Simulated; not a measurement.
## Structure relaxation of ZnFe₃C

Theory: DFT PBEsol, scalar-relativistic, plane waves, PAW. Cutoff 420 eV, Γ-centred k mesh, Gaussian smearing, collinear spin, first started from parallel moments.

This is the end of a relaxation of cell and atoms.

```xyz
5
Lattice="3.7194 0.0000 0.0000 0.0000 3.7194 0.0000 0.0000 0.0000 3.7194" Properties=species:S:1:pos:R:3 pbc="T T T"
Zn    0.0000    0.0000    0.0000
Fe    1.8597    0.0000    1.8597
Fe    0.0000    1.8597    1.8597
Fe    1.8597    1.8597    0.0000
C     1.8597    1.8597    1.8597
```

Formation energies are uncorrected and refer to the elements' standard structures at the same level.

What space group does it have?

Pm-3m (No. 221). Conventional cell: a = 3.719 Å. Zn is coordinated by 12 Fe at 2.63 Å; Fe has 2 C at 1.86 Å; C has 6 Fe at 1.86 Å.

What is its formation energy per atom?

-0.05 eV/atom.

Is it a metal?

Yes, bands cross the Fermi level on the 10×10×10 mesh.

What net moment does it keep?

0.81 μB per atom, with site moments up to 1.30 μB.

The final run used a 10×10×10 mesh on its 5-atom cell and 0.10 eV smearing. The k mesh leaves about 4 meV/atom of noise in metals.

Cost: 4 runs of about 0.65 core-minutes in all, on Intel Xeon 6975P-C (Granite Rapids) (shared hosts).